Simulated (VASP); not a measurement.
# V (R-3m) in VASP: further runs

Runs on V. Level: PBEsol. Tasks: single point.

Program: VASP 6.6.1. These are calculated values, not measurements. Logs are shortened: lines on timing, memory, paths and dates and some standing lists are left out, and cuts for length are marked.

### 1 The structure

It takes space group R-3m (No. 166, trigonal). The conventional cell has a = 3.816 Å, b = 3.816 Å, c = 3.295 Å, α = 90.00°, β = 90.00°, γ = 120.00°. V (site symmetry -3m) is surrounded by 6 V at 2.46 Å.

This isn't the form of V at room conditions, which is bcc.

### 2 Single point, PBEsol

INCAR

```
  ALGO = Fast
  EDIFF = 1E-6
  ENCUT = 520
  GGA = PS
  ISIF = 2
  ISMEAR = 0
  LASPH = True
  LCHARG = False
  LREAL = False
  LWAVE = False
  NBANDS = 12
  NELM = 100
  PREC = Accurate
  SIGMA = 0.15
```

KPOINTS

```
k-points
0
Gamma
  24 24 24
```

POSCAR

```
V
1.0
   -1.1648707310      1.5336715030      1.5336715030
    1.5336715030     -1.1648707310      1.5336715030
    1.5336715030      1.5336715030     -1.1648707310
V
1
Direct
    0.0000000000      0.0000000000      0.0000000000
```

Potentials or basis: VASP PAW PBE potentials, release 64 (V_sv).

Launch:

```bash
$ cat potpaw_PBE.64/V_sv/POTCAR > POTCAR
$ mpirun -np 1 vasp_std > vasp.out
```

OUTCAR:

```text
EDIFF = 1E-6
   ENCUT = 520
   GGA = PS
   ISIF = 2
   ISMEAR = 0
   LASPH = True
   LREAL = False
   NELM = 100
   PREC = Accurate

 ion  position               nearest neighbor table
   1  0.000  0.000  0.000-

  LATTYP: Found a trigonal (rhomboedric) cell.
 ALAT       =     2.4619545849
 COS(alpha) =    -0.2014297013

  Lattice vectors:

 A1 = (  -1.1648707310,   1.5336715030,   1.5336715030)
 A2 = (   1.5336715030,  -1.1648707310,   1.5336715030)
 A3 = (   1.5336715030,   1.5336715030,  -1.1648707310)

Analysis of symmetry for initial positions (statically):
=====================================================================
 Subroutine PRICEL returns:
 Original cell was already a primitive cell.

 Routine SETGRP: Setting up the symmetry group for a
 trigonal (rhombohedral) supercell.

 Subroutine GETGRP returns: Found 12 space group operations
 (whereof 12 operations were pure point group operations)
 out of a pool of 12 trial point group operations.

The static configuration has the point symmetry D_3d.

Analysis of symmetry for dynamics (positions and initial velocities):
=====================================================================
 Subroutine PRICEL returns:
 Original cell was already a primitive cell.

 Routine SETGRP: Setting up the symmetry group for a
 trigonal (rhombohedral) supercell.

 Subroutine GETGRP returns: Found 12 space group operations
 (whereof 12 operations were pure point group operations)
 out of a pool of 12 trial point group operations.

The dynamic configuration has the point symmetry D_3d.

 Subroutine INISYM returns: Found 12 space group operations
 (whereof 12 operations are pure point group operations),
 and found     1 'primitive' translations

----------------------------------------------------------------------------------------

                                     Primitive cell

  volume of cell :      13.8541

  direct lattice vectors                    reciprocal lattice vectors
    -1.164870731  1.533671503  1.533671503    -0.071836351  0.298734095  0.298734095
     1.533671503 -1.164870731  1.533671503     0.298734095 -0.071836351  0.298734095
     1.533671503  1.533671503 -1.164870731     0.298734095  0.298734095 -0.071836351

  length of vectors
     2.461954585  2.461954585  2.461954585     0.428537723  0.428537723  0.428537723

  position of ions in fractional coordinates (direct lattice)
     0.000000000  0.000000000  0.000000000

[... 84 lines left out ...]
   TEBEG  =    0.0;   TEEND  =   0.0 temperature during run
   PSTRESS=    0.0 pullay stress
   NELECT =      13.0000    total number of electrons
   NUPDOWN=      -1.0000    fix difference up-down
   EMIN   =  10.00;   EMAX   =-10.00  energy-range for DOS
   EFERMI =   0.00;   METHOD = LEGACY
   ISMEAR =     0;   SIGMA  =   0.15  broadening in eV -4-tet -1-fermi 0-gaus
   EFERMI_NEDOS =   21; number of points for ismear=-14 and -15
   IALGO  =     68    algorithm
   IMIX   =      4    mixing-type and parameters
     AMIX     =   0.40;   BMIX     =  1.00
     AMIX_MAG =   1.60;   BMIX_MAG =  1.00
  volume/ion in A,a.u.               =      13.85        93.49
  Fermi-wavevector in a.u.,A,eV,Ry     =   1.602742  3.028744 34.950411  2.568783
  Thomas-Fermi vector in A             =   2.699515
   LORBIT       =      0    0 simple, 1 ext, 2 COOP (PROOUT), +10 PAW based schemes
   GGA     = PS    functional components
   LHFCALC =     F    Hartree Fock is set to
   AEXX    =    0.0000 exact exchange contribution
   IVDW    =     0    specifies the selected vdW correction
   LEPSILON=     F    determine dielectric tensor
   LRPA    =     F    only Hartree local field effects (RPA)
 non-spin polarized calculation
 RMM-DIIS sequential band-by-band and
 Gauss-broadening in eV      SIGMA  =   0.15
  energy-cutoff  :      520.00
  volume of cell :       13.85
 maximum number of plane-waves:       384
   NGX =  9   NGY =  9   NGZ =  9

 number of electron      13.0000008 magnetization

 Free energy of the ion-electron system (eV)
  ---------------------------------------------------
  ext. energy  EPLUGINS =         0.00000000
  ---------------------------------------------------
  free energy    TOTEN  =        -9.34361023 eV

  energy without entropy =       -9.33085025  energy(sigma->0) =       -9.33723024

 E-fermi :   9.3333     XC(G=0): -12.8430

 val. band max:        9.3324884561   @ k =   0.4167   0.2500   0.2500
 cond. band min:       9.3358239423   @ k =  -0.4583   0.3333   0.2083
 fundamental gap:      0.0033354862
 Fermi energy:         9.3332846494

 k-point     1 :       0.0000    0.0000    0.0000
  band No.  band energies     occupation
      1     -54.2741      2.00000
      2     -27.7906      2.00000
      3     -27.5114      2.00000
      4     -27.5114      2.00000
      5       2.7916      2.00000
      6       7.9246      2.00000
      7       7.9246      2.00000
      8      11.8372      0.00000
      9      12.4773      0.00000
     10      12.4773      0.00000
     11      27.5693      0.00000
     12      27.5693      0.00000
[... 331 lines left out ...]
 k-point    24 :       0.4583    0.0417   -0.0000
  band No.  band energies     occupation
      1     -54.0991      2.00000
      2     -28.6412      2.00000
      3     -27.6676      2.00000
      4     -27.4743      2.00000
      5       6.4721      2.00000
      6       7.9010      2.00000
      7       9.4766      0.17659
      8      11.8586      0.00000
      9      11.9521      0.00000
     10      12.5610      0.00000
     11      17.9775      0.00000
     12      27.3995      0.00000

 [... further k-points ...]

------------------------ aborting loop because EDIFF is reached ----------------------------------------

  FORCE on cell =-STRESS in cart. coord.  units (eV):
  Direction    XX          YY          ZZ          XY          YZ          ZX
  --------------------------------------------------------------------------------------
  -------------------------------------------------------------------------------------
  Total       -0.5604638     -0.5604638     -0.5604638     -0.9799974     -0.9799974     -0.9799974
  in kB      -64.8158698    -64.8158698    -64.8158698   -113.3336077   -113.3336077   -113.3336077
  external PRESSURE =     -64.8158698 kB  Pullay stress =       0.0000000 kB

 VOLUME and BASIS-vectors are now :
 -----------------------------------------------------------------------------
  energy-cutoff  :      520.00
  volume of cell :       13.85
      direct lattice vectors                 reciprocal lattice vectors
    -1.164870731  1.533671503  1.533671503    -0.071836351  0.298734095  0.298734095
     1.533671503 -1.164870731  1.533671503     0.298734095 -0.071836351  0.298734095
     1.533671503  1.533671503 -1.164870731     0.298734095  0.298734095 -0.071836351

 POSITION                                       TOTAL-FORCE (eV/Angst)
 -----------------------------------------------------------------------------------
      0.00000      0.00000      0.00000         0.000000      0.000000      0.000000
 -----------------------------------------------------------------------------------
    total drift:                                0.000000      0.000000      0.000000

  FREE ENERGIE OF THE ION-ELECTRON SYSTEM (eV)
  ---------------------------------------------------
  free  energy   TOTEN  =        -9.3436102281 eV

  energy  without entropy=       -9.3308502544  energy(sigma->0) =       -9.33723024
```

Wall time 2.7 min (1 thread of Intel Xeon Platinum 8259CL at 2.50GHz (Skylake/Cascade Lake), shared host); peak memory 0.3 GiB.

What came out:

```yaml
Free_energy: -9.3436 eV
Pressure: -6.5 GPa
Band_gap_on_the_k_mesh: none (metal or under the smearing width)
```

Caveat: the PAW data sets were made with another functional, which shifts forces and pressure a little.

### 3 Single point, PBEsol

This run uses another cell than the first one, of the same volume but with other edges.

INCAR

```
PREC     = Accurate       # precision mode
ENCUT    = 520            # plane-wave cutoff, eV
EDIFF    = 1E-6           # SCF threshold, eV
ISMEAR   = 0              # smearing method
SIGMA    = 0.15           # smearing width, eV
LREAL    = False          # projectors in reciprocal space
LASPH    = True           # aspherical terms in the spheres
NELM     = 100            # most SCF steps
ALGO     = Fast           # electronic algorithm
ISIF     = 2              # what is computed and relaxed
LWAVE    = False          # write WAVECAR
LCHARG   = True           # write CHGCAR
GGA      = PS             # functional
LELF     = True           # ELF
LVHAR    = True         
NBANDS   = 12             # bands
```

KPOINTS

```
regular mesh
0
Gamma
  24 24 24
```

POSCAR

```
V
1.0
   -2.2239706399      1.5885504571      1.5885504571
    1.5885504571     -2.2239706399      1.5885504571
    1.5885504571      1.5885504571     -2.2239706399
V
1
Direct
    0.0000000000      0.0000000000      0.0000000000
```

Potentials or basis: VASP PAW PBE potentials, release 64 (V_sv).

Launch:

```bash
$ cat potpaw_PBE.64/V_sv/POTCAR > POTCAR
$ mpirun -np 1 vasp_std > vasp.out
```

OUTCAR:

```text
PREC = Accurate
   ENCUT = 520
   EDIFF = 1E-6
   ISMEAR = 0
   LREAL = False
   LASPH = True
   NELM = 100
   ISIF = 2
   GGA = PS

 ion  position               nearest neighbor table
   1  0.000  0.000  0.000-

  LATTYP: Found a trigonal (rhomboedric) cell.
 ALAT       =     3.1611754960
 COS(alpha) =    -0.4545454545

  Lattice vectors:

 A1 = (  -2.2239706399,   1.5885504571,   1.5885504571)
 A2 = (   1.5885504571,  -2.2239706399,   1.5885504571)
 A3 = (   1.5885504571,   1.5885504571,  -2.2239706399)

[... 539 lines left out ...]
     12      25.9950      0.00000

 [... further k-points ...]

------------------------ aborting loop because EDIFF is reached ----------------------------------------

  FORCE on cell =-STRESS in cart. coord.  units (eV):
  Direction    XX          YY          ZZ          XY          YZ          ZX
  --------------------------------------------------------------------------------------
  -------------------------------------------------------------------------------------
  Total        8.5511736      8.5511736      8.5511736     10.7617421     10.7617421     10.7617421
  in kB      988.9162896    988.9162896    988.9162896   1244.5615707   1244.5615707   1244.5615707
  external PRESSURE =     988.9162896 kB  Pullay stress =       0.0000000 kB

 VOLUME and BASIS-vectors are now :
 -----------------------------------------------------------------------------
  energy-cutoff  :      520.00
  volume of cell :       13.85
      direct lattice vectors                 reciprocal lattice vectors
    -2.223970640  1.588550457  1.588550457     0.174862420  0.437156051  0.437156051
     1.588550457 -2.223970640  1.588550457     0.437156051  0.174862420  0.437156051
     1.588550457  1.588550457 -2.223970640     0.437156051  0.437156051  0.174862420

 POSITION                                       TOTAL-FORCE (eV/Angst)
 -----------------------------------------------------------------------------------
      0.00000      0.00000      0.00000        -0.000000     -0.000000     -0.000000
 -----------------------------------------------------------------------------------
    total drift:                                0.000000      0.000000     -0.000000

  FREE ENERGIE OF THE ION-ELECTRON SYSTEM (eV)
  ---------------------------------------------------
  free  energy   TOTEN  =        -5.8079337615 eV

  energy  without entropy=       -5.8000338116  energy(sigma->0) =       -5.80398379
```

OSZICAR:

```text
N       E                     dE             d eps       ncg     rms          rms(c)
DAV:   1     0.103027708479E+03    0.10303E+03   -0.72459E+03 31624   0.119E+03
DAV:   2    -0.436716633303E+01   -0.10739E+03   -0.10348E+03 32184   0.339E+02
DAV:   3    -0.599360108743E+01   -0.16264E+01   -0.16235E+01 33840   0.488E+01
DAV:   4    -0.600200958487E+01   -0.84085E-02   -0.84084E-02 32944   0.380E+00
DAV:   5    -0.600211056202E+01   -0.10098E-03   -0.10098E-03 34148   0.392E-01    0.464E+01
RMM:   6    -0.584348999393E+01    0.15862E+00   -0.70216E-02 32310   0.352E+00    0.264E+01
RMM:   7    -0.581002455070E+01    0.33465E-01   -0.81248E-02 34216   0.350E+00    0.166E+00
RMM:   8    -0.580881225942E+01    0.12123E-02   -0.56322E-03 34332   0.109E+00    0.298E-01
RMM:   9    -0.580793479609E+01    0.87746E-03   -0.84352E-04 33802   0.391E-01    0.948E-02
RMM:  10    -0.580793279651E+01    0.19996E-05   -0.13375E-04 34394   0.165E-01    0.237E-02
RMM:  11    -0.580793378081E+01   -0.98429E-06   -0.25393E-05 32953   0.692E-02    0.520E-03
RMM:  12    -0.580793376153E+01    0.19276E-07   -0.48808E-06 23541   0.297E-02
   1 F= -.58079338E+01 E0= -.58039838E+01  d E =-.789995E-02
```

stdout:

```text
POSCAR found type information on POSCAR V
 POSCAR found :  1 types and       1 ions
 scaLAPACK will be used
 -----------------------------------------------------------------------------
|                                                                             |
|                                                                             |
|     You enforced a specific xc type in the INCAR file but a different       |
|     I HOPE YOU KNOW WHAT YOU ARE DOING!                                     |
|                                                                             |
 -----------------------------------------------------------------------------

 LDA part: xc-table for (Slater+PW92), standard interpolation
 POSCAR, INCAR and KPOINTS ok, starting setup
 FFT: planning ... GRIDC
 FFT: planning ... GRID_SOFT
 FFT: planning ... GRID
 WAVECAR not read
 entering main loop
```

Run time: 3.3 min. Hardware: 1 thread of Intel Xeon Platinum 8259CL at 2.50GHz (Skylake/Cascade Lake), shared host; peak memory 0.32 GiB.

Results:

| Item | Value |
| --- | --- |
| Free energy | -5.8079 eV |
| Pressure | 98.9 GPa |
| Band gap on the k mesh | none (metal or under the smearing width) |

Caveat: the pressure on the cell as given is tens of GPa; the PAW data sets were made with another functional, which shifts forces and pressure a little.
